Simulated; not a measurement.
# ZrSe₂: energy over the lattice constants a and c, part 2 of 2

How does the energy of ZrSe2 (P-3m1, No. 164; 3 atoms in the cell) change over two coordinates at once? A grid of runs gives the map.

DFT PBEsol+D3(BJ), scalar-relativistic, plane waves, PAW. The steps go on from the part before.

### 7 Grid point (3.626 Å, 6.188 Å)

The COD entry's cell or inner coordinates are ideal or old and differ from later refinements, so a difference from it is no clean test against experiment.

Input file input.yaml:

```yaml
crystal:
  lattice:
    - [3.6256, 0.0, 0.0]
    - [-1.8128, 3.139861704, 0.0]
    - [0.0, 0.0, 6.1884]
  atoms:
    - { symbol: Zr, position: [0.0, 0.0, 0.0] }
    - { symbol: Se, position: [0.3333333333, 0.6666666667, 0.2751637935] }
    - { symbol: Se, position: [0.6666666667, 0.3333333333, 0.7248362065] }
basis:
  ecutwfc: 420
kpoints:
  mp_grid: { grid: [12, 12, 8] }
hamiltonian:
  xc: pbesol
  pseudopotentials: { kind: paw, paw: { folder: soft_1 } }
  dispersion: d3bj
scf:
  occupations: { method: gaussian, width: 0.15 }
output:
  forces: true
  stress: true
  eigenvalues: true
  write_density: true
  write_potential: true
  elf: true
  volumetric_format: npy
```

On the command line:

```bash
$ dft run input.yaml --threads 1 --pin off --max-ram 2048MiB --backend cpu --events-out ev --progress --plain --runs-dir out
```

Standard output, shortened:

```text
[...]
SCF converged after 10 iterations
Free energy (F): -14982.226301 eV
[...]
E sigma→0 (E₀):  -14982.223019 eV
Entropy (-TS):   -0.006565 eV (-2.188 meV/atom)
Fermi energy:    9.726048 eV
[...]
--- Forces (eV/Å), atoms counted from 1 ---
  atom   1  Zr     0.00000000     0.00000000     0.00000000
  atom   2  Se    -0.00000000    -0.00000000    -0.67439654
  atom   3  Se     0.00000000     0.00000000     0.67439654
[...]
--- Stress (GPa, compression-positive) ---
       -1.754948       0.000000       0.000000
        0.000000      -1.754948      -0.000000
        0.000000      -0.000000      -7.575918
  P = ⅓ Tr σ = -3.6953 GPa (-36.953 kbar)
--- Band table (eV; the first three rows and the last of 131) ---
  k-point 0: bands = ["-39.4422", "-37.4202", "-37.4202", "-37.4193", "-37.4193", "-37.4182", "-37.4180", "-37.4060", "-37.4060", "-37.4058", "-37.4058", "-17.5377", "-17.3940", "-17.3940", "-3.8583", "-2.4608", "4.4413", "7.5431", "7.5431", "9.7149", "10.0410", "10.0410", "10.6087", [...]
[...]
```

Wall time 21 s (1 thread of Arm Neoverse V1, shared host); peak memory 0.45 GiB.

Density in a lattice plane of the grid's cell (edges 3.63 and 6.19 Å, at 0.000 of the third edge), which holds Zr.

Values in e/Å³, 12 rows by 8 columns:
```
3.48 2.30 0.52 0.19 0.18 0.19 0.52 2.30
0.45 0.33 0.24 0.28 0.31 0.28 0.25 0.33
0.10 0.12 0.21 0.36 0.44 0.35 0.22 0.12
0.05 0.07 0.15 0.27 0.35 0.27 0.15 0.07
0.03 0.04 0.07 0.12 0.16 0.12 0.07 0.04
0.02 0.02 0.04 0.07 0.08 0.07 0.04 0.02
0.03 0.04 0.07 0.12 0.16 0.12 0.07 0.04
0.05 0.07 0.15 0.27 0.35 0.27 0.15 0.07
0.10 0.12 0.22 0.35 0.44 0.36 0.21 0.12
0.45 0.33 0.25 0.28 0.31 0.28 0.24 0.33
3.48 2.30 0.52 0.19 0.18 0.19 0.52 2.30
3.49 3.85 0.92 0.16 0.13 0.16 0.92 3.85
```
Columns run along the first of these edges and rows up along the second, over one cell in 8 and 12 even steps from the bottom left corner. Atoms in the plane (fractional): Zr at (0.00, 0.00).

ELF in the same plane.

Ten even steps from ' ' (0.01) to '@' (0.77):
```
**%%@@%%::..------..::%%@@%%
@@@@%%==::--++**++--::==%%@@
++==--::--**%%%%%%**--::--==
    ..--**%%@@@@@@%%**--..  
  ..::++%%@@@@@@@@@@%%++::..
....::++%%@@@@@@@@@@%%++::..
    ::==**%%@@@@@@%%**==::  
    ..::==**######**==::..  
        ..::::::::::..      
            ......          
        ..::::::::::..      
    ..::==**######**==::..  
    ::==**%%@@@@@@%%**==::  
....::++%%@@@@@@@@@@%%++::..
  ..::++%%@@@@@@@@@@%%++::..
    ..--**%%@@@@@@%%**--..  
++==--::--**%%%%%%**--::--==
@@@@%%==::--++**++--::==%%@@
**%%@@%%::..------..::%%@@%%
  ==@@@@--..::::::..--@@@@==
```
Columns run along the first of these edges and rows up along the second, over one cell in 14 and 20 even steps from the bottom left corner. Atoms in the plane (fractional): Zr at (0.00, 0.00).

Both are smooth fields of the valence electrons: close to the nuclei they are not physical.

The highest ELF values outside the cores: 0.84 beside Se, off the lines to its neighbours, 0.9 Å from Se.

On the map this point reads 30 meV/atom.

### 8 Point (3.699 Å, 5.838 Å)

input.yaml: that of step 7 with these lines changed.

```diff
@@ -2,5 +2,5 @@
   lattice:
-    - [3.6256, 0.0, 0.0]
-    - [-1.8128, 3.139861704, 0.0]
-    - [0.0, 0.0, 6.1884]
+    - [3.6989, 0.0, 0.0]
+    - [-1.84945, 3.2033413661, 0.0]
+    - [0.0, 0.0, 5.8381467302]
   atoms:
```

On the command line:

```bash
$ dft run input.yaml --threads 1 --pin off --max-ram 2048MiB --backend cpu --events-out ev --progress --plain --runs-dir out
```

Standard output, shortened:

```text
[...]
SCF converged after 10 iterations
Free energy (F): -14982.306511 eV
[...]
E sigma→0 (E₀):  -14982.304807 eV
Entropy (-TS):   -0.003407 eV (-1.136 meV/atom)
Fermi energy:    10.122634 eV
[...]
--- Forces (eV/Å), atoms counted from 1 ---
  atom   1  Zr    -0.00000000     0.00000000     0.00000000
  atom   2  Se    -0.00000000     0.00000000    -0.18035937
  atom   3  Se     0.00000000    -0.00000000     0.18035937
[...]
--- Stress (GPa, compression-positive) ---
       -2.026920       0.000000       0.000000
        0.000000      -2.026920      -0.000000
        0.000000      -0.000000      -1.257377
  P = ⅓ Tr σ = -1.7704 GPa (-17.704 kbar)
--- Band table (eV; the first three rows and the last of 131) ---
  k-point 0: bands = ["-39.1878", "-37.1086", "-37.1086", "-37.1071", "-37.1071", "-37.1061", "-37.1060", "-37.0928", "-37.0928", "-37.0925", "-37.0925", "-17.2981", "-17.1626", "-17.1626", "-3.6637", "-1.9855", "4.6987", "7.3878", "7.3878", "10.1297", "10.1297", "10.4103", "11.1280", [...]
[...]
```

Run time: 20 s. Hardware: 1 thread of Arm Neoverse V1, shared host; peak memory 0.45 GiB.

Density in a lattice plane of the grid's cell (edges 3.70 and 5.84 Å, at 0.000 of the third edge), which holds Zr.

Ten even steps from '0' (0.02 e/Å³) to '9' (4.09 e/Å³):
```
9984100000001489
7642000000000246
2210000000000012
0000000000000000
0000000000000000
0000000000000000
0000000000000000
0000000000000000
0000000000000000
0000000000000000
0000000000000000
0000000000000000
0000000000000000
0000000000000000
0000000000000000
0000000000000000
2210000000000012
7642000000000246
9984100000001489
8995200000002599
```
Columns run along the first of these edges and rows up along the second, over one cell in 16 and 20 even steps from the bottom left corner. Atoms in the plane (fractional): Zr at (0.00, 0.00).

ELF in the same plane.

Ten even steps from ' ' (0.01) to '@' (0.78):
```
++##@@%%==....--==--....==%%@@##
@@@@@@**::::--++**++--::::**@@@@
**++==::::==##%%%%%%##==::::==++
    ..::==##%%@@@@@@%%##==::..  
    ..--**%%@@@@@@@@@@%%**--..  
  ..::==**%%@@@@@@@@@@%%**==::..
    ..--++##%%%%@@%%%%##++--..  
      ..--==**######**==--..    
        ....::::--::::....      
              ......            
        ....::::--::::....      
      ..--==**######**==--..    
    ..--++##%%%%@@%%%%##++--..  
  ..::==**%%@@@@@@@@@@%%**==::..
    ..--**%%@@@@@@@@@@%%**--..  
    ..::==##%%@@@@@@%%##==::..  
**++==::::==##%%%%%%##==::::==++
@@@@@@**::::--++**++--::::**@@@@
++##@@%%==....--==--....==%%@@##
  --%%@@++....::::::....++@@%%--
```
Columns run along the first of these edges and rows up along the second, over one cell in 16 and 20 even steps from the bottom left corner. Atoms in the plane (fractional): Zr at (0.00, 0.00).

Both are smooth fields of the valence electrons: close to the nuclei they are not physical.

Maxima of ELF outside the ion cores: 0.84 beside Se, off the lines to its neighbours, 0.9 Å from Se.

That is 2.9 meV/atom from the zero.

### 9 Grid point (3.552 Å, 5.838 Å)

input.yaml: that of step 8 with these lines changed.

```diff
@@ -2,4 +2,4 @@
   lattice:
-    - [3.6989, 0.0, 0.0]
-    - [-1.84945, 3.2033413661, 0.0]
+    - [3.5524, 0.0, 0.0]
+    - [-1.7762, 3.0764686444, 0.0]
     - [0.0, 0.0, 5.8381467302]
@@ -23,5 +23 @@
   eigenvalues: true
-  write_density: true
-  write_potential: true
-  elf: true
-  volumetric_format: npy
```

On the command line:

```bash
$ dft run input.yaml --threads 1 --pin off --max-ram 2048MiB --backend cpu --events-out ev --progress --plain --runs-dir out
```

Standard output, shortened:

```text
Warning: <dir> the record states the generating functional pbe (its physics header spells it `PBE`), which answers neither for hamiltonian.xc's functional nor for the pbesol family's — results may be inconsistent (PPs are generated against a specific XC)
[...]
Warning: RAYON_NUM_THREADS=1 ignored (pool sized by the plan → 1); use --threads N
[...]
[... 4 set-up lines as earlier in the session ...]
[...]
Crystal: 3 atoms, lattice volume = 63.804 Å³
Basis set: ecut = 420 eV, 1237 PW (Γ), exchange–correlation on 48×48×80 points (8 copies of the dense FFT grid, shifted against one another)
Bands: 27, of which v1, the nominal top of the filled ones, is band 22 counted from 1 (21 counted from 0)
[... 1 set-up line as earlier in the session ...]
Space group: P-3m1 (ITA 164), of the structure as read, at distance tolerance 4.0e-5 Å
k-points: 131 of 1152
[...]
SCF iter   1: F=—  HF=-14986.913747 eV  |F-HF|=—  |Δ(HF+E_count)|=         —  Δρ=1.08e-1  dr2=3.15e1  ethr=3.10e-3  ⟨swp⟩=5.4  Hψ=14844  notcnv=0
[...]
SCF iter  10: F=-14982.231492 eV  HF=-14982.231492 eV  |F-HF|=1.46e-8  |Δ(HF+E_count)|=   1.68e-7  Δρ=8.70e-6  dr2=5.68e-8  ethr=2.27e-10  ⟨swp⟩=8.6  Hψ=17269  notcnv=0
[...]
SCF converged after 10 iterations
Free energy (F): -14982.231492 eV
[...]
E sigma→0 (E₀):  -14982.228784 eV
Entropy (-TS):   -0.005415 eV (-1.805 meV/atom)
Fermi energy:    11.278445 eV
[...]
--- Forces (eV/Å), atoms counted from 1 ---
  atom   1  Zr     0.00000000    -0.00000000     0.00000000
  atom   2  Se     0.00000000    -0.00000000     0.63798406
  atom   3  Se    -0.00000000     0.00000000    -0.63798406
[...]
--- Stress (GPa, compression-positive) ---
        7.036839       0.000000       0.000000
        0.000000       7.036839      -0.000000
        0.000000      -0.000000       4.967634
  P = ⅓ Tr σ = 6.3471 GPa (63.471 kbar)
--- Band table (eV; the first three rows and the last of 131) ---
[... band rows left out ...]
[...]
```

Run time: 14 s. Hardware: 1 thread of Arm Neoverse V1, shared host; peak memory 0.44 GiB.

On the map this point reads 28 meV/atom.

### 10 The run at (3.736 Å, 6.364 Å)

input.yaml: that of step 9 with these lines changed.

```diff
@@ -2,5 +2,5 @@
   lattice:
-    - [3.5524, 0.0, 0.0]
-    - [-1.7762, 3.0764686444, 0.0]
-    - [0.0, 0.0, 5.8381467302]
+    - [3.7355, 0.0, 0.0]
+    - [-1.86775, 3.2350378959, 0.0]
+    - [0.0, 0.0, 6.3636]
   atoms:
```

On the command line:

```bash
$ dft run input.yaml --threads 1 --pin off --max-ram 2048MiB --backend cpu --events-out ev --progress --plain --runs-dir out
```

Standard output, shortened:

```text
[...]
SCF converged after 10 iterations
Free energy (F): -14981.955131 eV
[...]
E sigma→0 (E₀):  -14981.952312 eV
Entropy (-TS):   -0.005639 eV (-1.880 meV/atom)
Fermi energy:    8.505615 eV
[...]
--- Forces (eV/Å), atoms counted from 1 ---
  atom   1  Zr    -0.00000000     0.00000000     0.00000000
  atom   2  Se     0.00000000     0.00000000    -1.46625807
  atom   3  Se     0.00000000    -0.00000000     1.46625807
[...]
--- Stress (GPa, compression-positive) ---
       -7.536734       0.000000      -0.000000
        0.000000      -7.536734      -0.000000
        0.000000      -0.000000     -13.358122
  P = ⅓ Tr σ = -9.4772 GPa (-94.772 kbar)
--- Band table (eV; the first three rows and the last of 131) ---
  k-point 0: bands = ["-40.9892", "-38.5697", "-38.5697", "-38.5697", "-38.5696", "-38.5691", "-38.5691", "-38.5554", "-38.5554", "-38.5553", "-38.5553", "-19.0025", "-18.9224", "-18.9224", "-4.6734", "-3.5343", "3.6288", "6.4770", "6.4770", "8.3996", "8.7062", "8.7062", "9.3783", [...]
[...]
```

Wall time 17 s (1 thread of Arm Neoverse V1, shared host); peak memory 0.47 GiB.

That is 120 meV/atom from the zero.

### 11 Energy over the grid

49 points were computed. Energies in meV/atom, from the relaxed crystal:

```
lattice constant c (Å) ↓, lattice constant a (and b) (Å) →  3.552  3.589  3.626  3.662  3.699  3.736  3.772
                                                     6.364     60     62     69     82     99    120    146
                                                     6.188     31     27     30     38     50     68     90
                                                     6.013     19     10      7     10     18     31     50
                                                     5.838     28     12      3      0      3     11     25
                                                     5.663     60     36     20     11      8     11     19
                                                     5.488    117     86     62     45     35     31     33
                                                     5.313    204    163    131    105     87     76     71
```

On the same grid, largest force on an atom (eV/Å):

| lattice constant c (Å) ↓, lattice constant a (and b) (Å) → | 3.552 | 3.589 | 3.626 | 3.662 | 3.699 | 3.736 | 3.772 |
| --- | --- | --- | --- | --- | --- | --- | --- |
| 6.364 | 0.78 | 0.94 | 1.09 | 1.22 | 1.35 | 1.47 | 1.57 |
| 6.188 | 0.32 | 0.51 | 0.67 | 0.83 | 0.97 | 1.11 | 1.23 |
| 6.013 | 0.15 | 0.05 | 0.24 | 0.42 | 0.58 | 0.73 | 0.87 |
| 5.838 | 0.64 | 0.41 | 0.20 | 0.00 | 0.18 | 0.35 | 0.50 |
| 5.663 | 1.13 | 0.88 | 0.65 | 0.43 | 0.22 | 0.03 | 0.14 |
| 5.488 | 1.63 | 1.35 | 1.09 | 0.84 | 0.62 | 0.41 | 0.21 |
| 5.313 | 2.11 | 1.80 | 1.51 | 1.25 | 0.99 | 0.76 | 0.54 |

### 12 Outcome

This closing draws on all 2 parts.

| quantity | value |
| --- | --- |
| lowest point | (3.662 Å, 5.838 Å), 0 meV/atom |
| highest computed point | (3.552 Å, 5.313 Å), 204 meV/atom above the lowest |
| largest force on an atom (eV/Å) | 0.00 at (3.662 Å, 5.838 Å) to 2.11 at (3.552 Å, 5.313 Å); 0.00 at the lowest point |
| time for all points | 13 min on 1 thread, shared host |

In words: The lowest computed point is at (3.662 Å, 5.838 Å), which is the relaxed crystal itself. No other kind of well shows on this grid. The highest computed point, (3.552 Å, 5.313 Å), lies 204 meV/atom above the lowest. Round the minimum the valley is somewhat tilted: raising lattice constant a (and b) shifts the best value of lattice constant c downwards (coupling k₁₂/√(k₁₁k₂₂) about 0.5). With the other coordinates free, the energies away from the reference would be the same or lower. ZrSe2 is measured to have a gap, so the metal found with PBEsol+D3(BJ) is a failure of that level.
